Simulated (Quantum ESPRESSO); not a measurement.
# CuO (P-1) in Quantum ESPRESSO: reference runs

Reference runs on CuO: the cell as given and a disturbed copy.

Program: Quantum ESPRESSO 7.5. These are calculated values, not measurements. Logs are shortened: lines on timing, memory, paths and dates and some standing lists are left out, and cuts for length are marked.

## (1) Starting point

The typed cell holds 4 atoms: a = 2.880 Å, b = 2.880 Å, c = 5.176 Å, α = 89.81°, β = 89.81°, γ = 89.22°.

The cell comes from a database or a generator and needn't be the stable form of this composition.

## (2) Single point, PBEsol

Contents of pw.in:

```
&CONTROL
  calculation = 'scf'
  prefix = 'pwscf'
  outdir = './tmp'
  pseudo_dir = './pseudo'
  tprnfor = .true.
  tstress = .true.
  disk_io = 'low'
/
&SYSTEM
  ibrav = 0
  celldm(1) = 8
  nat = 4
  ntyp = 2
  ecutwfc = 56
  ecutrho = 448
  nbnd = 34
  occupations = 'smearing'
  smearing = 'fd'
  degauss = 0.00367493
/
&ELECTRONS
  conv_thr = 8d-10
  electron_maxstep = 120
  mixing_beta = 0.5
/
ATOMIC_SPECIES
Cu    63.5460 cu_pbesol_v1.2.uspp.F.UPF
O     15.9990 o_pbesol_v1.2.uspp.F.UPF
CELL_PARAMETERS alat
  0.6801835246709   0.0000000000000   0.0000000000000
  0.0092296014442   0.6801312065874   0.0000000000000
  0.0041326860689   0.0040735174448   1.2227329268788
ATOMIC_POSITIONS crystal
Cu     0.0000000000    0.5000000000    0.0000000000
Cu     0.5000000000    0.0000000000    0.5000000000
O      0.9984239700    0.0016717800    0.7498871000
O      0.0015760300    0.9983282200    0.2501129000
K_POINTS automatic
9 9 5 0 0 0
```

Contents of pp_density.in:

```
&INPUTPP
  prefix = 'pwscf'
  outdir = './tmp'
  filplot = 'density.dat'
  plot_num = 0
/
&PLOT
  nfile = 1
  filepp(1) = 'density.dat'
  iflag = 3
  output_format = 6
  fileout = 'density.cube'
/
```

Contents of pp_potential.in:

```
&INPUTPP
  prefix = 'pwscf'
  outdir = './tmp'
  filplot = 'potential.dat'
  plot_num = 11
/
&PLOT
  nfile = 1
  filepp(1) = 'potential.dat'
  iflag = 3
  output_format = 6
  fileout = 'potential.cube'
/
```

Potentials or basis: GBRV 1.5 PBEsol.

The run is started by

```sh
$ OMP_NUM_THREADS=1 mpirun -n 2 pw.x -nk 2 -in pw.in > pw.out
$ OMP_NUM_THREADS=1 mpirun -n 1 pp.x -in pp_density.in > pp_density.out
$ OMP_NUM_THREADS=1 mpirun -n 1 pp.x -in pp_potential.in > pp_potential.out
```

pw.out:

```text
This program is part of the open-source Quantum ESPRESSO suite
     for quantum simulation of materials; please cite
[... 13 lines left out ...]
     --------------------
     sticks:   dense  smooth     PW     G-vecs:    dense   smooth      PW
     Sum        1063     525    161                46397    16359    2755

     Using Slab Decomposition

     bravais-lattice index     =            0
     lattice parameter (alat)  =       8.0000  a.u.
     unit-cell volume          =     289.6146 (a.u.)^3
     number of atoms/cell      =            4
     number of atomic types    =            2
     number of electrons       =        50.00
     number of Kohn-Sham states=           34
     kinetic-energy cutoff     =      56.0000  Ry
     charge density cutoff     =     448.0000  Ry
     scf convergence threshold =      8.0E-10
     mixing beta               =       0.5000
     number of iterations used =            8  plain     mixing
     Exchange-correlation= SLA  PW   PSX  PSC
                           (   1   4  10   8   0   0   0)

     celldm(1)=   8.000000  celldm(2)=   0.000000  celldm(3)=   0.000000
     celldm(4)=   0.000000  celldm(5)=   0.000000  celldm(6)=   0.000000

     crystal axes: (cart. coord. in units of alat)
               a(1) = (   0.680184   0.000000   0.000000 )
               a(2) = (   0.009230   0.680131   0.000000 )
               a(3) = (   0.004133   0.004074   1.222733 )

     reciprocal axes: (cart. coord. in units 2 pi/alat)
               b(1) = (  1.470191 -0.019951 -0.004903 )
               b(2) = (  0.000000  1.470305 -0.004898 )
               b(3) = (  0.000000  0.000000  0.817840 )

     PseudoPot. # 1 for Cu read from file:
     cu_pbesol_v1.2.uspp.F.UPF
     Pseudo is Ultrasoft + core correction, Zval = 19.0
     Generated by new atomic code, or converted to UPF format
     Using radial grid of  867 points,  6 beta functions with:
                l(1) =   0
                l(2) =   0
                l(3) =   1
                l(4) =   1
                l(5) =   2
                l(6) =   2
     Q(r) pseudized with  8 coefficients,  rinner =    1.150   1.150   1.150
                                                       1.150   1.150

     PseudoPot. # 2 for O  read from file:
     o_pbesol_v1.2.uspp.F.UPF
     Pseudo is Ultrasoft + core correction, Zval =  6.0
     Generated by new atomic code, or converted to UPF format
     Using radial grid of  737 points,  5 beta functions with:
                l(1) =   0
                l(2) =   0
                l(3) =   1
                l(4) =   1
                l(5) =   2
     Q(r) pseudized with  8 coefficients,  rinner =    0.900   0.900   0.900
                                                       0.900   0.900

     atomic species   valence    mass     pseudopotential
     Cu               19.00    63.54600     Cu( 1.00)
     O                 6.00    15.99900     O ( 1.00)

      2 Sym. Ops., with inversion, found

   Cartesian axes

     site n.     atom                  positions (alat units)
         1        Cu     tau(   1) = (   0.0046148   0.3400656   0.0000000  )
         2        Cu     tau(   2) = (   0.3421581   0.0020368   0.6113665  )
         3        O      tau(   3) = (   0.6822260   0.0041917   0.9169116  )
         4        O      tau(   4) = (   0.0113198   0.6800130   0.3058213  )

     number of k points=   203  Fermi-Dirac smearing, width (Ry)=  0.0037

     Number of k-points >= 100: set verbosity='high' to print them.

     Dense  grid:    46397 G-vectors     FFT dimensions: (  40,  40,  72)

     Smooth grid:    16359 G-vectors     FFT dimensions: (  25,  25,  48)

     Check: negative core charge=   -0.000002

     Initial potential from superposition of free atoms

     starting charge      48.0000, renormalised to      50.0000
     Starting wfcs are   34 randomized atomic wfcs

     Self-consistent Calculation

     iteration #  1     ecut=    56.00 Ry     beta= 0.50
     Davidson diagonalization with overlap
     ethr =  1.00E-02,  avg # of iterations =  4.4

     total energy              =    -868.35324456 Ry
     estimated scf accuracy    <       5.53439268 Ry

     iteration #  2     ecut=    56.00 Ry     beta= 0.50
     Davidson diagonalization with overlap
     ethr =  1.00E-02,  avg # of iterations =  3.0

     total energy              =    -870.38282284 Ry
     estimated scf accuracy    <      10.10219212 Ry

     iteration #  3     ecut=    56.00 Ry     beta= 0.50
     Davidson diagonalization with overlap
     ethr =  1.00E-02,  avg # of iterations =  2.0

     total energy              =    -871.32784109 Ry
     estimated scf accuracy    <       0.47165856 Ry

     iteration #  4     ecut=    56.00 Ry     beta= 0.50
     Davidson diagonalization with overlap
     ethr =  9.43E-04,  avg # of iterations =  2.1

     total energy              =    -871.37304234 Ry
     estimated scf accuracy    <       0.06169520 Ry

     iteration #  5     ecut=    56.00 Ry     beta= 0.50
     Davidson diagonalization with overlap
     ethr =  1.23E-04,  avg # of iterations =  2.2

     total energy              =    -871.36959003 Ry
     estimated scf accuracy    <       0.03650802 Ry

     iteration #  6     ecut=    56.00 Ry     beta= 0.50
     Davidson diagonalization with overlap
     ethr =  7.30E-05,  avg # of iterations =  1.5

     total energy              =    -871.36845876 Ry
     estimated scf accuracy    <       0.01442060 Ry

     iteration #  7     ecut=    56.00 Ry     beta= 0.50
     Davidson diagonalization with overlap
     ethr =  2.88E-05,  avg # of iterations =  2.1

     total energy              =    -871.36731896 Ry
     estimated scf accuracy    <       0.00729574 Ry

     iteration #  8     ecut=    56.00 Ry     beta= 0.50
     Davidson diagonalization with overlap
     ethr =  1.46E-05,  avg # of iterations =  2.4

     total energy              =    -871.36788569 Ry
     estimated scf accuracy    <       0.00036056 Ry

     iteration #  9     ecut=    56.00 Ry     beta= 0.50
     Davidson diagonalization with overlap
     ethr =  7.21E-07,  avg # of iterations =  3.9

     total energy              =    -871.36800871 Ry
     estimated scf accuracy    <       0.00109505 Ry

     iteration # 10     ecut=    56.00 Ry     beta= 0.50
     Davidson diagonalization with overlap
     ethr =  7.21E-07,  avg # of iterations =  1.7

     total energy              =    -871.36800503 Ry
     estimated scf accuracy    <       0.00021761 Ry

     iteration # 11     ecut=    56.00 Ry     beta= 0.50
     Davidson diagonalization with overlap
     ethr =  4.35E-07,  avg # of iterations =  2.0

     total energy              =    -871.36802058 Ry
     estimated scf accuracy    <       0.00001746 Ry

     iteration # 12     ecut=    56.00 Ry     beta= 0.50
     Davidson diagonalization with overlap
     ethr =  3.49E-08,  avg # of iterations =  2.1

     total energy              =    -871.36802296 Ry
     estimated scf accuracy    <       0.00000146 Ry

     iteration # 13     ecut=    56.00 Ry     beta= 0.50
     Davidson diagonalization with overlap
     ethr =  2.92E-09,  avg # of iterations =  2.3

     total energy              =    -871.36802304 Ry
     estimated scf accuracy    <       0.00000027 Ry

     iteration # 14     ecut=    56.00 Ry     beta= 0.50
     Davidson diagonalization with overlap
     ethr =  5.34E-10,  avg # of iterations =  2.0

     total energy              =    -871.36802308 Ry
     estimated scf accuracy    <          5.5E-09 Ry

     iteration # 15     ecut=    56.00 Ry     beta= 0.50
     Davidson diagonalization with overlap
     ethr =  1.09E-11,  avg # of iterations =  3.2

     End of self-consistent calculation

     Number of k-points >= 100: set verbosity='high' to print the bands.

     the Fermi energy is    10.9151 ev

!    total energy              =    -871.36802308 Ry
     estimated scf accuracy    <          7.4E-10 Ry
     smearing contrib. (-TS)   =      -0.00141248 Ry
     internal energy E=F+TS    =    -871.36661060 Ry

     The total energy is F=E-TS. E is the sum of the following terms:
     one-electron contribution =    -646.95458637 Ry
     hartree contribution      =     348.40234090 Ry
     xc contribution           =     -90.97943495 Ry
     ewald contribution        =    -481.83493019 Ry

     convergence has been achieved in  15 iterations

     Forces acting on atoms (cartesian axes, Ry/au):

     atom    1 type  1   force =     0.00000000    0.00000000    0.00000000
     atom    2 type  1   force =     0.00000000    0.00000000    0.00000000
     atom    3 type  2   force =     0.00018896   -0.00024720    0.00037136
     atom    4 type  2   force =    -0.00018896    0.00024720   -0.00037136

     Total force =     0.000685     Total SCF correction =     0.000012

     Computing stress (Cartesian axis) and pressure

          total   stress  (Ry/bohr**3)                   (kbar)     P=      -13.82
  -0.00001414  -0.00000567  -0.00000070           -2.08       -0.83       -0.10
  -0.00000567  -0.00001701   0.00000016           -0.83       -2.50        0.02
  -0.00000070   0.00000016  -0.00025076           -0.10        0.02      -36.89

=------------------------------------------------------------------------------=
   JOB DONE.
=------------------------------------------------------------------------------=
```

Wall time 2.7 min (2 MPI ranks of Intel Xeon Platinum 8488C (Sapphire Rapids), shared host); peak memory 0.5 GiB.

Results:

* Free energy: -11855.5659 eV
* Pressure: -1.4 GPa
* Largest force: 0.012 eV/Å
* Band gap on the k mesh: none (metal or under the smearing width)

Forces in eV/Å, atoms in the order of the input:
```
Cu   0.000  0.000  0.000
Cu   0.000  0.000  0.000
O    0.005 -0.006  0.010
O   -0.005  0.006 -0.010
```

Caveat: the run has no spin polarisation; semilocal functionals often make such compounds metallic where correlation or magnetic order opens a gap, which also shifts bond lengths.

## (3) Single point, PBEsol (atoms moved at random, drawn with an rms of 0.05 Å)

Contents of pw.in:

```
&CONTROL
  calculation = 'scf'
  prefix = 'pwscf'
  outdir = './tmp'
  pseudo_dir = './pseudo'
  tprnfor = .true.
  tstress = .true.
  disk_io = 'nowf'
/
&SYSTEM
  ibrav = 0
  nat = 4
  ntyp = 2
  ecutwfc = 56
  ecutrho = 448
  nbnd = 34
  occupations = 'smearing'
  smearing = 'fd'
  degauss = 0.00367493
/
&ELECTRONS
  conv_thr = 8d-10
  electron_maxstep = 120
  mixing_beta = 0.5
/
ATOMIC_SPECIES
Cu    63.5460 cu_pbesol_v1.2.uspp.F.UPF
O     15.9990 o_pbesol_v1.2.uspp.F.UPF
CELL_PARAMETERS angstrom
   2.8795009639    0.0000000000    0.0000000000
   0.0390727580    2.8792794796    0.0000000000
   0.0174953863    0.0172449008    5.1763391994
ATOMIC_POSITIONS crystal
Cu    -0.0130100000    0.5065550000   -0.0001290000
Cu     0.4863870000    0.0009910000    0.5025370000
O      0.9959260000   -0.0093790000    0.7470280000
O      0.0000390000    0.9917150000    0.2500130000
K_POINTS automatic
9 9 5 0 0 0
```

Potentials or basis: GBRV 1.5 PBEsol.

The run is started by

```sh
$ OMP_NUM_THREADS=1 mpirun -n 2 pw.x -nk 2 -in pw.in > pw.out
```

pw.out:

```text
This program is part of the open-source Quantum ESPRESSO suite
     for quantum simulation of materials; please cite
[... 10 lines left out ...]
     --------------------
     sticks:   dense  smooth     PW     G-vecs:    dense   smooth      PW
     Sum        1063     525    161                46397    16359    2755

     Using Slab Decomposition

     bravais-lattice index     =            0
     lattice parameter (alat)  =       5.4415  a.u.
     unit-cell volume          =     289.6146 (a.u.)^3
     number of atoms/cell      =            4
     number of atomic types    =            2
     number of electrons       =        50.00
     number of Kohn-Sham states=           34
     kinetic-energy cutoff     =      56.0000  Ry
     charge density cutoff     =     448.0000  Ry
     scf convergence threshold =      8.0E-10
     mixing beta               =       0.5000
     number of iterations used =            8  plain     mixing
     Exchange-correlation= SLA  PW   PSX  PSC
                           (   1   4  10   8   0   0   0)

     celldm(1)=   5.441468  celldm(2)=   0.000000  celldm(3)=   0.000000
     celldm(4)=   0.000000  celldm(5)=   0.000000  celldm(6)=   0.000000

     crystal axes: (cart. coord. in units of alat)
               a(1) = (   1.000000   0.000000   0.000000 )
               a(2) = (   0.013569   0.999923   0.000000 )
               a(3) = (   0.006076   0.005989   1.797651 )

     reciprocal axes: (cart. coord. in units 2 pi/alat)
               b(1) = (  1.000000 -0.013570 -0.003335 )
               b(2) = (  0.000000  1.000077 -0.003332 )
               b(3) = (  0.000000  0.000000  0.556281 )

     PseudoPot. # 1 for Cu read from file:
     cu_pbesol_v1.2.uspp.F.UPF
     Pseudo is Ultrasoft + core correction, Zval = 19.0
     Generated by new atomic code, or converted to UPF format
     Using radial grid of  867 points,  6 beta functions with:
                l(1) =   0
                l(2) =   0
                l(3) =   1
                l(4) =   1
                l(5) =   2
                l(6) =   2
     Q(r) pseudized with  8 coefficients,  rinner =    1.150   1.150   1.150
                                                       1.150   1.150

     PseudoPot. # 2 for O  read from file:
     o_pbesol_v1.2.uspp.F.UPF
     Pseudo is Ultrasoft + core correction, Zval =  6.0
     Generated by new atomic code, or converted to UPF format
     Using radial grid of  737 points,  5 beta functions with:
                l(1) =   0
                l(2) =   0
                l(3) =   1
                l(4) =   1
                l(5) =   2
     Q(r) pseudized with  8 coefficients,  rinner =    0.900   0.900   0.900
                                                       0.900   0.900

     atomic species   valence    mass     pseudopotential
     Cu               19.00    63.54600     Cu( 1.00)
     O                 6.00    15.99900     O ( 1.00)

     No symmetry found

   Cartesian axes

     site n.     atom                  positions (alat units)
         1        Cu     tau(   1) = (  -0.0061372   0.5065153  -0.0002319  )
         2        Cu     tau(   2) = (   0.4894538   0.0040005   0.9033864  )
         3        O      tau(   3) = (   1.0003376  -0.0049044   1.3428960  )
         4        O      tau(   4) = (   0.0150149   0.9931360   0.4494362  )

     number of k points=   203  Fermi-Dirac smearing, width (Ry)=  0.0037

     Number of k-points >= 100: set verbosity='high' to print them.

     Dense  grid:    46397 G-vectors     FFT dimensions: (  40,  40,  72)

     Smooth grid:    16359 G-vectors     FFT dimensions: (  25,  25,  48)

     Check: negative core charge=   -0.000002

     Initial potential from superposition of free atoms

     starting charge      48.0000, renormalised to      50.0000
     Starting wfcs are   34 randomized atomic wfcs

     Self-consistent Calculation

     iteration #  1     ecut=    56.00 Ry     beta= 0.50
     Davidson diagonalization with overlap
     ethr =  1.00E-02,  avg # of iterations =  4.5

     total energy              =    -868.34326905 Ry
     estimated scf accuracy    <       5.54642147 Ry

     iteration #  2     ecut=    56.00 Ry     beta= 0.50
     Davidson diagonalization with overlap
     ethr =  1.00E-02,  avg # of iterations =  3.0

     total energy              =    -870.36818910 Ry
     estimated scf accuracy    <      10.17463044 Ry

     iteration #  3     ecut=    56.00 Ry     beta= 0.50
     Davidson diagonalization with overlap
     ethr =  1.00E-02,  avg # of iterations =  2.0

     total energy              =    -871.32797295 Ry
     estimated scf accuracy    <       0.50955329 Ry

     iteration #  4     ecut=    56.00 Ry     beta= 0.50
     Davidson diagonalization with overlap
     ethr =  1.02E-03,  avg # of iterations =  2.1

     total energy              =    -871.36246555 Ry
     estimated scf accuracy    <       0.16007571 Ry

     iteration #  5     ecut=    56.00 Ry     beta= 0.50
     Davidson diagonalization with overlap
     ethr =  3.20E-04,  avg # of iterations =  1.4
[... 43 lines left out ...]
     total energy              =    -871.36573736 Ry
     estimated scf accuracy    <       0.00000047 Ry

     iteration # 12     ecut=    56.00 Ry     beta= 0.50
     Davidson diagonalization with overlap
     ethr =  9.44E-10,  avg # of iterations =  2.5

     total energy              =    -871.36573742 Ry
     estimated scf accuracy    <       0.00000005 Ry

     iteration # 13     ecut=    56.00 Ry     beta= 0.50
     Davidson diagonalization with overlap
     ethr =  1.00E-10,  avg # of iterations =  2.6

     total energy              =    -871.36573744 Ry
     estimated scf accuracy    <       0.00000001 Ry

     iteration # 14     ecut=    56.00 Ry     beta= 0.50
     Davidson diagonalization with overlap
     ethr =  2.67E-11,  avg # of iterations =  1.7

     End of self-consistent calculation

     Number of k-points >= 100: set verbosity='high' to print the bands.

     the Fermi energy is    10.9095 ev

!    total energy              =    -871.36573744 Ry
     estimated scf accuracy    <          4.1E-10 Ry
     smearing contrib. (-TS)   =      -0.00142221 Ry
     internal energy E=F+TS    =    -871.36431523 Ry

     The total energy is F=E-TS. E is the sum of the following terms:
     one-electron contribution =    -647.11324562 Ry
     hartree contribution      =     348.47761303 Ry
     xc contribution           =     -90.98186643 Ry
     ewald contribution        =    -481.74681620 Ry

     convergence has been achieved in  14 iterations

     Forces acting on atoms (cartesian axes, Ry/au):

     atom    1 type  1   force =     0.00501123   -0.02522582   -0.00042216
     atom    2 type  1   force =     0.02027471   -0.00461300   -0.01233853
     atom    3 type  2   force =    -0.01299903    0.01556083    0.01092571
     atom    4 type  2   force =    -0.01228691    0.01427799    0.00183498

     Total force =     0.046205     Total SCF correction =     0.000027

     Computing stress (Cartesian axis) and pressure

          total   stress  (Ry/bohr**3)                   (kbar)     P=      -10.85
   0.00001493   0.00000292  -0.00000799            2.20        0.43       -1.17
   0.00000292  -0.00002102  -0.00001489            0.43       -3.09       -2.19
  -0.00000799  -0.00001489  -0.00021511           -1.17       -2.19      -31.64

=------------------------------------------------------------------------------=
   JOB DONE.
=------------------------------------------------------------------------------=
```

It took 2.5 min on 2 MPI ranks of Intel Xeon Platinum 8488C (Sapphire Rapids), shared host; peak memory 0.5 GiB.

Results:

```
Free energy            : -11855.5348 eV
Pressure               : -1.1 GPa
Largest force          : 0.661 eV/Å
Band gap on the k mesh : none (metal or under the smearing width)
```

Forces in eV/Å, atoms in the order of the input:
```
Cu   0.129 -0.649 -0.011
Cu   0.521 -0.119 -0.317
O   -0.334  0.400  0.281
O   -0.316  0.367  0.047
```

Caveat: the run has no spin polarisation; semilocal functionals often make such compounds metallic where correlation or magnetic order opens a gap, which also shifts bond lengths.
